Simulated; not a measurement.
**Ge on a Ga site in Ga2O3**

All numbers below come from an electronic-structure code, DFT PBE, scalar-relativistic, plane waves, PAW. Run with 420 eV cutoff, 2×2×2 k-mesh, shifted by half a step, Gaussian smearing of 0.01 eV, collinear spin.

Host crystal, relaxed:

```
Ga O
1.0
     6.22710   -1.54165    0.00622
     6.22710    1.54165    0.00622
    -1.39798    0.00000    5.70894
Ga O
4 6
Cartesian
  3.2943 0.0000 3.9196
  7.7619 0.0000 1.8018
  11.0473 0.0000 1.1832
  0.0089 0.0000 4.5382
  5.2375 0.0000 4.2498
  5.8187 0.0000 1.4716
  9.6819 0.0000 2.4975
  1.3743 0.0000 3.2239
  1.8837 0.0000 0.6255
  9.1725 0.0000 5.0959
```

Supercell of 40 atoms, rows in host cell vectors: 1 0 1; -1 2 0; -2 2 1. Atoms relax at the host's cell from a start displaced at random by 0.06 Å near the defect, so other minima may exist. The cell is small, so energies carry finite-size errors of tenths of an eV. The host's Kohn–Sham gap is 2.01 eV. Atoms are taken from and returned to the elements' standard states.

Starting moments were lost in some runs.

Defect: Ge on a Ga site at (0.341, 0.341, 0.686) of the host cell.

(1) What is the formation energy of the neutral defect?

(2) Does the neutral defect carry a moment, and how do its surroundings relax?

Answers

(1) 1.97 eV.

(2) It adds no moment. The nearest neighbours before are 3 O at 1.97 Å, 1 O at 2.04 Å, 2 O at 2.11 Å; after relaxation the atoms near the site are 2 O at 1.92 Å, 1 O at 1.94 Å, 1 O at 1.99 Å, 1 O at 2.03 Å, 1 O at 2.04 Å; the largest move is 0.07 Å.

Cost: 2 runs of about 18 core-minutes in all, on Arm Neoverse V2 (shared hosts).